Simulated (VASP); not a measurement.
A run of VASP 6.6.1:

The input INCAR:

```
PREC     = Accurate       # precision mode
ENCUT    = 520            # plane-wave cutoff, eV
EDIFF    = 1E-6           # SCF threshold, eV
ISMEAR   = -1             # smearing method
SIGMA    = 0.05           # smearing width, eV
LREAL    = F              # projectors in reciprocal space
LASPH    = T              # aspherical terms in the spheres
NELM     = 150            # most SCF steps
ALGO     = Normal         # electronic algorithm
ISIF     = 2              # what is computed and relaxed
LWAVE    = F              # write WAVECAR
LCHARG   = F              # write CHGCAR
ISPIN    = 2              # spin polarisation
MAGMOM   = 0 0 0 0 2      # initial moments
LORBIT   = 11             # projections on sites
LMAXMIX  = 6              # l up to which the mixer works
LDAU     = T              # DFT+U
LDAUTYPE = 2            
LDAUL    = -1 -1 2        # shell
LDAUU    = 0 0 3.25       # U, eV
LDAUJ    = 0 0 0        
LDAUPRINT= 1            
GGA      = PE             # functional
NBANDS   = 33             # bands
```

File KPOINTS:

```
Automatic mesh
0
Gamma
  5 5 5
```

POSCAR

```
LaVO3
1.0
    3.9100000000      0.0000000000      0.0000000000
    0.0000000000      3.9100000000      0.0000000000
    0.0000000000      0.0000000000      3.9100000000
O La V
3 1 1
Direct
    0.5000000000      0.5000000000      0.0000000000
    0.0000000000      0.5000000000      0.5000000000
    0.5000000000      0.0000000000      0.5000000000
    0.0000000000      0.0000000000      0.0000000000
    0.5000000000      0.5000000000      0.5000000000
```

Potentials or basis: VASP PAW PBE potentials, release 64 (O, La, V_sv).

The run is started by

```console
$ cat potpaw_PBE.64/O/POTCAR potpaw_PBE.64/La/POTCAR potpaw_PBE.64/V_sv/POTCAR > POTCAR
$ mpirun -np 1 vasp_std > vasp.out
```

Hardware: 1 thread of Intel(R) Xeon(R) Platinum 8259CL CPU @ 2.50GHz (Skylake/Cascade Lake), with other jobs on the host.

Q: Estimate the wall time of this run.

A: It took 100 s on 1 thread of Intel(R) Xeon(R) Platinum 8259CL CPU @ 2.50GHz (Skylake/Cascade Lake) (shared host), peak memory 0.21 GiB. Counts: scf iterations 21, k points 10.
